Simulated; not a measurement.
**HCl: how well frozen cores do**

Does the method matter for HCl? The same cell, functional and mesh are run with all-electron LAPW, PAW with frozen cores and datasets made for this crystal.

Computed with an electronic-structure code (DFT PBE, scalar-relativistic, unless a step's input says otherwise).

### 1 Starting point

It takes space group Cmc2_1 (No. 36, orthorhombic). The conventional cell has a = 5.825 Å, b = 5.053 Å, c = 5.373 Å, α = 90.00°, β = 90.00°, γ = 90.00°. H (site symmetry m) is surrounded by 1 Cl at 1.25 Å. Around Cl (site symmetry m) lie 1 H at 1.25 Å.

As a file:

```cif
data_structure
_symmetry_space_group_name_H-M 'P 1'
_symmetry_Int_Tables_number 1
_cell_length_a 3.8556
_cell_length_b 3.8556
_cell_length_c 5.3730
_cell_angle_alpha 90.000
_cell_angle_beta 90.000
_cell_angle_gamma 81.881
_cell_volume 79.07
loop_
_atom_site_label
_atom_site_type_symbol
_atom_site_fract_x
_atom_site_fract_y
_atom_site_fract_z
_atom_site_occupancy
H1 H 0.91900 0.08100 0.83000 1
H2 H 0.08100 0.91900 0.33000 1
Cl1 Cl 0.75000 0.25000 0.00000 1
Cl2 Cl 0.25000 0.75000 0.50000 1
```

The structure is an experimental refinement, used without relaxation.

Atoms are numbered in the order of the input: H1, H2, Cl3, Cl4.

### 2 All-electron LAPW

The input, input.yaml:

```yaml
crystal:
  lattice:
    - [2.9125, -2.5265, 0.0]
    - [2.9125, 2.5265, 0.0]
    - [0.0, 0.0, 5.373]
  atoms:
    - { symbol: H, position: [0.919, 0.081, 0.83] }
    - { symbol: H, position: [0.081, 0.919, 0.33] }
    - { symbol: Cl, position: [0.75, 0.25, 0.0] }
    - { symbol: Cl, position: [0.25, 0.75, 0.5] }
kpoints:
  mp_grid: { grid: [8, 8, 6] }
  band_path:
    path:
      - [0.0, 0.0, 0.0]
      - [0.5, 0.5, 0.0]
      - [0.5618748992, 0.4381251008, 0.0]
      - [0.4381251008, -0.4381251008, 0.0]
      - [0.0, 0.0, 0.0]
      - [0.0, 0.0, -0.5]
      - [0.4381251008, -0.4381251008, -0.5]
      - [0.5618748992, 0.4381251008, -0.5]
      - [0.5, 0.5, -0.5]
    npoints: 8
scf:
  occupations: { method: fermi_dirac, width: 0.01 }
hamiltonian:
  xc: pbe
  pseudopotentials: { kind: all_electron, lapw: { basis_error: 0.0005 } }
output:
  forces: true
  stress: true
  eigenvalues: true
  populations: true
  dos: { projected: true, de: 0.2, e_range: [-14, 8] }
```

The log of the run, shortened:

```text
H: projections on atomic orbitals take those of the free atom 1s1, of charge +0.00 (hamiltonian.pseudopotentials.projection_atoms)
Cl: projections on atomic orbitals take those of the free atom 1s2 2s2 2p6 3s2 3p5, of charge +0.00 (hamiltonian.pseudopotentials.projection_atoms)
LAPW: plane waves up to 12.657 Å⁻¹, error target 5.0e-4 eV per atom; small_component_spin mean_spin; H in spheres of 0.446 Å, 1 of its electrons in bands, Dirac shells []; Cl in spheres of 0.805 Å, 15 of its electrons in bands, Dirac shells []
[...]
Pseudopotentials: kind: all_electron
Pseudopotential: H, LAPW, valence charge 1, Koelling and Harmon's equation, gaussian nucleus
Pseudopotential: Cl, LAPW, valence charge 15, Koelling and Harmon's equation, gaussian nucleus
Functional definition: PBE
[...]
Crystal: 4 atoms, lattice volume = 79.074 Å³
Basis set: ecut = 610.3444612383744 eV, 2705 PW (Γ), exchange–correlation at level 2
Bands: 20, of which v1, the nominal top of the filled ones, is band 16 counted from 1 (15 counted from 0)
Symmetry: 4 space group operations
Space group: Cmc21 (ITA 36), of the structure as read, at distance tolerance 4.3e-5 Å
k-points: 84 of 384 (time reversal used)
[...]
SCF iter   1: F=—  HF=-25149.968128 eV  |F-HF|=—  |Δ(HF+E_count)|=         —  Δρ=4.05e-2  dr2=1.02e0  ethr=3.17e-3  ⟨swp⟩=2.5  Hψ=11301  notcnv=0
[...]
the basis was enlarged: its passes take 2.3 MiB over the memory plan, 1 of 1 planned eigensolver slots
[...]
SCF iter   8: F=-25149.701876 eV  HF=-25149.701876 eV  |F-HF|=1.49e-8  |Δ(HF+E_count)|=   2.75e-7  Δρ=2.48e-6  dr2=5.72e-9  ethr=3.48e-10  ⟨swp⟩=3.0  Hψ=4771  notcnv=0
[...]
NSCF: frozen V_eff on 65 k-points
SCF converged after 8 iterations
Free energy (F): -25149.701876 eV
[...]
E sigma→0 (E₀):  -25149.701876 eV
Fermi energy:    1.710901 eV
[...]
--- Forces (eV/Å), atoms counted from 1 ---
  atom   1  H      0.00000000    -1.16909081    -1.24208773
  atom   2  H     -0.00000000     1.16909081    -1.24208773
  atom   3  Cl    -0.00000000     1.10458266     1.24208366
  atom   4  Cl     0.00000000    -1.10458266     1.24208366
[...]
--- Stress (GPa, compression-positive) ---
        1.062883       0.000000      -0.000000
        0.000000       4.675461       0.000000
       -0.000000       0.000000       5.132862
  P = ⅓ Tr σ = 3.6237 GPa (36.237 kbar)
--- Band table (eV; the first three rows and the last of 84) ---
  k-point 0: bands = ["-245.4468", "-245.4468", "-184.5073", "-184.5073", "-184.2860", "-184.2860", "-184.2674", "-184.2674", "-15.5661", "-14.9868", "-6.0532", "-5.2804", "-1.8285", "-1.6247", "-1.5984", "-1.2078", "4.6283", "6.3905", "7.0111", "8.3832"]
[...]
--- Löwdin populations: 4 sites ---
  site symbol       q [e]
     0      H      0.7496
     1      H      0.7496
     2     Cl     17.1658
     3     Cl     17.1658
  spilling = 0.004703 (of n_electrons = 36.000000)
```

Wall time 2.4 min (1 thread, shared host).

In short: pressure 3.62 GPa; gap 5.84 eV, direct at Γ; largest force 1.706 eV/Å.

Levels at the path's labelled points, in eV from the valence-band top:

| point | band 13 | band 14 | band 15 | band 16 | band 17 | band 18 | band 19 |
| --- | --- | --- | --- | --- | --- | --- | --- |
| Γ | -0.62 | -0.42 | -0.39 | 0.00 | 5.84 | 7.60 | 8.22 |
| Y | -1.72 | -0.94 | -0.72 | -0.59 | 6.65 | 6.78 | 8.09 |
| F0 | -1.68 | -0.98 | -0.73 | -0.57 | 6.77 | 6.93 | 8.20 |
| Δ0 | -1.68 | -0.98 | -0.73 | -0.57 | 6.77 | 6.93 | 8.20 |
| Γ | -0.62 | -0.42 | -0.39 | 0.00 | 5.84 | 7.60 | 8.22 |
| Z | -0.77 | -0.77 | -0.20 | -0.20 | 7.90 | 7.90 | 9.13 |
| B0 | -1.17 | -1.17 | -0.97 | -0.97 | 7.71 | 7.71 | 9.78 |
| G0 | -1.17 | -1.17 | -0.97 | -0.97 | 7.71 | 7.71 | 9.78 |
| T | -1.21 | -1.21 | -1.00 | -1.00 | 7.78 | 7.78 | 9.71 |

### 3 PAW with frozen cores

input.yaml: that of step 2 with these lines changed.

```diff
@@ -28,3 +28,3 @@
   xc: pbe
-  pseudopotentials: { kind: all_electron, lapw: { basis_error: 0.0005 } }
+  pseudopotentials: { kind: paw }
 output:
@@ -33,3 +33,5 @@
   eigenvalues: true
+  efg: { contact_densities: true }
   populations: true
+  bader: true
   dos: { projected: true, de: 0.2, e_range: [-14, 8] }
```

The log of the run:

```text
Engine: dft
Pseudopotentials: kind: paw
Pseudopotential: H, paw, valence charge 1, recommended cutoff 420 eV (normal)
Pseudopotential: Cl, paw, valence charge 7, recommended cutoff 420 eV (normal)
Functional definition: PBE
  parameter kappa = 0.804
  parameter beta = 0.06672455060314922
  exchange = pbe_x(kappa = kappa, mu = beta*pi^2/3)
  correlation = pbe_c(beta = beta)
Crystal: 4 atoms, lattice volume = 79.074 Å³
Basis set: ecut = 420 eV, 1561 PW (Γ), exchange–correlation on 54×54×72 points (8 copies of the dense FFT grid, shifted against one another)
Bands: 12, of which v1, the nominal top of the filled ones, is band 8 counted from 1 (7 counted from 0)
Symmetry: 4 space group operations
Space group: Cmc21 (ITA 36), of the structure as read, at distance tolerance 4.3e-5 Å
k-points: 84 of 384 (time reversal used)
Non-local potential: H, projectors of the file, l = 0: 2, l = 1: 1
Non-local potential: Cl, projectors of the file, l = 0: 2, l = 1: 2, l = 2: 2
PAW form: soft (Blöchl's): semilocal exchange-correlation on the pseudo side does not see the compensation charge
PAW one-centre angular grid: H, 110 points (default); XC on 64 Gauss nodes
PAW one-centre angular grid: Cl, 110 points (default); XC on 64 Gauss nodes
Initial density: superposition of atomic densities (neutral atoms: chi_scale 0, normalization atom), corrected by the library's trained network
Initial wavefunctions: pseudopotential atomic-orbital guess
Functional: x = pbe(κ = 0.804, μ = 0.2195149727645171), c = pbe(β = 0.06672455060314922)
SCF iter   1: F=—  HF=-2192.621178 eV  |F-HF|=—  |Δ(HF+E_count)|=         —  Δρ=1.37e-3  dr2=6.24e-4  ethr=1.77e-3  ⟨swp⟩=7.1  Hψ=7481  notcnv=0
preconditioner: auto → none  [insulator: Δε(μ)=5.824 eV  Ē_g=13.539 eV  σ=0.010 eV  W_gap=1.00  n_scr=14 (ndim 8)  ℏωp=16.7 eV  f_vac=0.049  D(μ)=0.00/eV (n_scr^D=0)  ε∞_Penn≈2.5]
SCF iter   2: F=—  HF=-2192.619302 eV  |F-HF|=—  |Δ(HF+E_count)|=   1.88e-3  Δρ=6.25e-4  dr2=7.34e-5  ethr=3.90e-6  ⟨swp⟩=2.4  Hψ=2586  notcnv=0
SCF iter   3: F=—  HF=-2192.619451 eV  |F-HF|=—  |Δ(HF+E_count)|=   1.49e-4  Δρ=1.72e-4  dr2=7.83e-6  ethr=4.59e-7  ⟨swp⟩=2.0  Hψ=1953  notcnv=0
SCF iter   4: F=—  HF=-2192.619463 eV  |F-HF|=—  |Δ(HF+E_count)|=   1.22e-5  Δρ=4.90e-5  dr2=1.03e-6  ethr=4.89e-8  ⟨swp⟩=2.4  Hψ=1613  notcnv=0
iter 5 did not close the SCF: its close was put off for the readings that it lacked (scf_convergence_deferred on its scf_iter line)
SCF iter   5: F=-2192.619464 eV  HF=-2192.619464 eV  |F-HF|=8.53e-9  |Δ(HF+E_count)|=   5.97e-7  Δρ=8.16e-6  dr2=2.12e-8  ethr=6.43e-9  ⟨swp⟩=2.1  Hψ=1522  notcnv=0
SCF iter   6: F=-2192.619464 eV  HF=-2192.619464 eV  |F-HF|=2.68e-10  |Δ(HF+E_count)|=   1.00e-8  Δρ=1.64e-6  dr2=9.32e-10  ethr=1.32e-10  ⟨swp⟩=2.1  Hψ=3691  notcnv=0
SCF 1 converged in 6 iterations: F = -2192.619464 eV  dr2 = 9.32e-10
NSCF: frozen V_eff on 65 k-points
SCF converged after 6 iterations
Free energy (F): -2192.619464 eV
Harris-Foulkes:  -2192.619464 eV  (|F-HF|=2.68e-10)
Internal energy: -2192.619464 eV  (E = F + TS)
E sigma→0 (E₀):  -2192.619464 eV
Fermi energy:    1.349538 eV
--- Per-component energies (eV) ---
  E_band       = -105.009522
  E_kinetic    = 348.703716
  E_local      = -646.268786  (includes V_loc(G=0)·N_el)
  E_nonlocal   = 60.834010
  E_hartree    = 196.250827
  E_xc         = -231.047600
  E_vxc        = -265.568070  (∫ρ·V_xc dr)
  E_paw        = -1319.832847  (= ΣΔE_a)
  E_vpaw       = 4.789897  (= ΣTr[D̂ρ^β])
  E_aug_tail   = -0.002195  (compensation charges beyond the density's cutoff)
  E_ewald      = -601.256588
  E_smearing   = -0.000000  (= −TS)
  E_closure    = -0.000000  (closes the sum)
  Σ components = -2192.619464   (vs F -2192.619464, Δ=0.00e0)
--- Forces (eV/Å), atoms counted from 1 ---
  atom   1  H      0.00000000    -1.18012334    -1.25386577
  atom   2  H     -0.00000000     1.18012334    -1.25386577
  atom   3  Cl    -0.00000000     1.11545134     1.25385862
  atom   4  Cl     0.00000000    -1.11545134     1.25385862
  max |Σ_I F_I| component: 1.43e-5 eV/Å
--- Stress (GPa, compression-positive) ---
        1.061758       0.000000      -0.000000
        0.000000       4.711427       0.000000
       -0.000000       0.000000       5.174177
  P = ⅓ Tr σ = 3.6491 GPa (36.491 kbar)
--- PAW observables at the nuclei: V_zz in 10²¹ V/m², potentials from the cell's mean, atoms counted from 1 ---
  atom   1  H  V_zz =    +3.067551   η = 0.0140   by run symmetry: allowed
            electrostatic potential = -32.270777 V   contact ρ = 2.848330 e/Å³
  atom   2  H  V_zz =    +3.067551   η = 0.0140   by run symmetry: allowed
            electrostatic potential = -32.270777 V   contact ρ = 2.848330 e/Å³
  atom   3  Cl V_zz =   +28.726818   η = 0.1284   by run symmetry: allowed
            electrostatic potential = -1769.296222 V   contact ρ = 24094.612748 e/Å³
  atom   4  Cl V_zz =   +28.726818   η = 0.1284   by run symmetry: allowed
            electrostatic potential = -1769.296222 V   contact ρ = 24094.612748 e/Å³
--- Band table (eV; the first three rows and the last of 84) ---
  k-point 0: bands = ["-15.9287", "-15.3494", "-6.4093", "-5.6353", "-2.1878", "-1.9845", "-1.9583", "-1.5677", "4.2655", "6.0301", "6.6504", "8.0237"]
  k-point 1: bands = ["-15.8929", "-15.3916", "-6.3425", "-5.6661", "-2.2285", "-2.0745", "-1.9327", "-1.5944", "4.5794", "6.2100", "6.7736", "8.1490"]
  k-point 2: bands = ["-15.7930", "-15.5041", "-6.1670", "-5.7691", "-2.3090", "-2.2440", "-1.8622", "-1.6669", "5.3835", "6.6946", "6.9131", "8.4214"]
  k-point 83: bands = ["-15.4641", "-15.4641", "-6.0623", "-6.0623", "-2.7738", "-2.7738", "-2.5702", "-2.5702", "6.2092", "6.2092", "8.1383", "8.1383"]
--- Löwdin populations: 4 sites ---
  site symbol       q [e]
     0      H      0.7290
     1      H      0.7290
     2     Cl      7.1866
     3     Cl      7.1866
  spilling = 0.010545 (of n_electrons = 16.000000)
--- Bader charges: 4 sites ---
  site symbol  charge [e]  shift [e]
     0      H      0.3238     0.0098
     1      H      0.3238     0.0098
     2     Cl     -0.3238     0.0098
     3     Cl     -0.3238     0.0098
  estimated error of the sums over rays = 1.1e-4 e
```

It took 52 s on 1 thread, shared host.

Result: pressure 3.65 GPa; gap 5.83 eV, direct at Γ; largest force 1.722 eV/Å; Vzz H1 3.07 (η = 0.01), Cl3 28.73 (η = 0.13) (10²¹ V/m²).

| atom | Bader charge (e) | basin volume (Å³) |
| --- | --- | --- |
| H1 | +0.32 | 4.49 |
| Cl3 | -0.32 | 34.47 |

### 4 Datasets made for this crystal

input.yaml: that of step 3 with these lines changed.

```diff
@@ -28,3 +28,3 @@
   xc: pbe
-  pseudopotentials: { kind: paw }
+  pseudopotentials: { kind: all_electron, datasets: crystal }
 output:
@@ -34,4 +34 @@
   efg: { contact_densities: true }
-  populations: true
-  bader: true
-  dos: { projected: true, de: 0.2, e_range: [-14, 8] }
```

The log of the run, shortened:

```text
[...]
Pseudopotentials: kind: all_electron
Pseudopotential: H, paw, valence charge 1, recommended cutoff 720 eV (normal), Koelling and Harmon's equation, gaussian nucleus
Pseudopotential: Cl, paw, valence charge 15, recommended cutoff 720 eV (normal), Koelling and Harmon's equation, gaussian nucleus
Functional definition: PBE
[...]
Crystal: 4 atoms, lattice volume = 79.074 Å³
Basis set: ecut = 720 eV, 3477 PW (Γ), exchange–correlation on 72×72×96 points (8 copies of the dense FFT grid, shifted against one another)
Bands: 12, of which v1, the nominal top of the filled ones, is band 8 counted from 1 (7 counted from 0)
Symmetry: 4 space group operations
Space group: Cmc21 (ITA 36), of the structure as read, at distance tolerance 4.3e-5 Å
k-points: 84 of 384 (time reversal used)
[...]
       -0.000000       0.000000       5.130791
  P = ⅓ Tr σ = 3.6222 GPa (36.222 kbar)
  It holds what live shells' own plane waves past their cutoff add
--- PAW observables at the nuclei: V_zz in 10²¹ V/m², potentials from the cell's mean, atoms counted from 1 ---
  atom   1  H  V_zz =    +2.972789   η = 0.0144   by run symmetry: allowed
            electrostatic potential = -32.302463 V   contact ρ = 2.856359 e/Å³
  atom   2  H  V_zz =    +2.972789   η = 0.0144   by run symmetry: allowed
            electrostatic potential = -32.302463 V   contact ρ = 2.856359 e/Å³
  atom   3  Cl V_zz =   +28.590155   η = 0.1281   by run symmetry: allowed
            electrostatic potential = -1769.187356 V   contact ρ = 24119.449321 e/Å³
  atom   4  Cl V_zz =   +28.590155   η = 0.1281   by run symmetry: allowed
            electrostatic potential = -1769.187356 V   contact ρ = 24119.449321 e/Å³
--- Band table (eV; the first three rows and the last of 84) ---
  k-point 0: bands = ["-15.5661", "-14.9868", "-6.0532", "-5.2804", "-1.8285", "-1.6247", "-1.5984", "-1.2078", "4.6282", "6.3904"]
[...]
```

Wall time 85 s (1 thread, shared host).

In short: pressure 3.62 GPa; gap 5.84 eV, direct at Γ; largest force 1.706 eV/Å; Vzz H1 2.97 (η = 0.01), Cl3 28.59 (η = 0.13) (10²¹ V/m²).

| atom | contact density (e/Å³) |
| --- | --- |
| H1 | 2.856359 |
| Cl3 | 24119.45 |

### 5 The methods compared

Highest filled and lowest empty level at the labelled points (eV from each run's valence-band top):

| point | LAPW top | LAPW bottom | PAW top | PAW bottom | crystal datasets top | crystal datasets bottom |
| --- | --- | --- | --- | --- | --- | --- |
| Γ | 0.00 | 5.84 | 0.00 | 5.83 | 0.00 | 5.84 |
| Y | -0.59 | 6.65 | -0.59 | 6.65 | -0.59 | 6.65 |
| F0 | -0.57 | 6.77 | -0.57 | 6.77 | -0.57 | 6.77 |
| Δ0 | -0.57 | 6.77 | -0.57 | 6.77 | -0.57 | 6.77 |
| Γ | 0.00 | 5.84 | 0.00 | 5.83 | 0.00 | 5.84 |
| Z | -0.20 | 7.90 | -0.20 | 7.89 | -0.20 | 7.90 |
| B0 | -0.97 | 7.71 | -0.96 | 7.71 | -0.97 | 7.71 |
| G0 | -0.97 | 7.71 | -0.96 | 7.71 | -0.97 | 7.71 |
| T | -1.00 | 7.78 | -1.00 | 7.78 | -1.00 | 7.78 |

```
          method  pressure (GPa)  gap (eV)  largest force (eV/Å)  Vzz H1 (10²¹ V/m²)  Vzz Cl3 (10²¹ V/m²)  SCF cycles, all passes
            LAPW            3.62      5.84                 1.706                   –                    –                       8
             PAW            3.65      5.83                 1.722                3.07                28.73                       6
crystal datasets            3.62      5.84                 1.706                2.97                28.59                       8
```

### 6 Results

| quantity | value |
| --- | --- |
| pressure | LAPW 3.62, PAW 3.65, crystal datasets 3.62 GPa |
| gap (LAPW) | 5.84 eV, direct at Γ |
| largest force | LAPW 1.706, PAW 1.722, crystal datasets 1.706 eV/Å |
| Bader charges (PAW) | H1 +0.32, Cl3 -0.32 e |

**Reading.** The pressure of 3.6 GPa pushes the cell to expand, with the atoms held in place. The gap is 5.84 eV, direct at Γ. It is the Kohn-Sham gap of a semilocal functional, which mostly lies below the gap found in experiment. Cl 3p states make 100 % of the projected weight in the top eV of the valence band. The projection holds only the free atom's occupied shells (H 1s, Cl 3s, Cl 3p in this range). The field gradient at Cl3, the largest by crystal datasets, is 28.73 by PAW and 28.59 by crystal datasets (10²¹ V/m²), within 5 %. In pressure, PAW differs from LAPW by +0.03 GPa and less than 0.01 eV in the gap. The forces differ by at most 12 meV/Å in a component, on a largest force of 1.706 eV/Å. LAPW took about 2.8 times as long as PAW (2.4 min against 52 s, on a shared host and with the outputs that each input asks for).
